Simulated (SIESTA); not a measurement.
## TiMo under changes of volume

One of the cells (16.309 Å³/atom); the others are scaled copies at fixed shape and fractional positions:

```
Mo Ti
1.0
     1.60413   -2.37606    0.00000
     1.60413    2.37606    0.00000
     0.00000    0.00000    4.27887
Mo Ti
1 1
Direct
  0.00000 0.00000 0.00000
  0.50000 0.50000 0.50000
```

The cell comes from a database or a generator and needn't be the stable form of this composition.

```yaml
Program: SIESTA 5.4.2
Functional: PBE
Potentials_or_basis: PseudoDojo 0.4 standard (PBE files)
Basis: DZP (energy shift 0.003 Ry; two zetas on semicore shells)
Grid_cutoff: 800 Ry
Energy_shift: 0.003 Ry
k_mesh: 10 × 10 × 6
Occupations: fermi-dirac, width 0.05 eV
Spin: no spin polarisation
```

```tsv
volume (Å³/atom)	energy over the lowest point (meV/atom)	pressure (GPa)
15.030	40.50	13.8
15.350	?	?
15.669	4.26	4.8
16.309	0.00	-2.4
16.629	8.19	-5.6
16.948	22.46	-8.5
```

Problem. What does the run at 15.350 Å³/atom give?

Solution. Energy over the lowest point 17.91 meV/atom; pressure 9.1 GPa.

Worked out: A Birch-Murnaghan fit of order 3 (a polynomial in V^(-2/3)) to the other rows has its minimum at 16.08 Å³/atom with B0 = V·E''(V) = 179 GPa and B' = 3.5 at fixed shape and positions, which overstates the stiffness. It gives 17.99 meV/atom at 15.350 Å³/atom, against the run's 17.91, and -dE/dV = 9.0 GPa, against 9.1.

Energies are extrapolated to zero smearing.

Caveats: the basis of atomic orbitals isn't converged, which shifts pressures, moduli and gaps.

Run times: 6 timed runs behind this (PBE single point; inputs of 2 atoms) took 81 to 91 s of wall time each (median 84 s), on one thread of Intel Xeon 6975P-C (Granite Rapids). Launch command of the longest: `siesta < TiMo.fdf > TiMo.out 2>&1`. The hosts were shared with other jobs, which can slow a run.
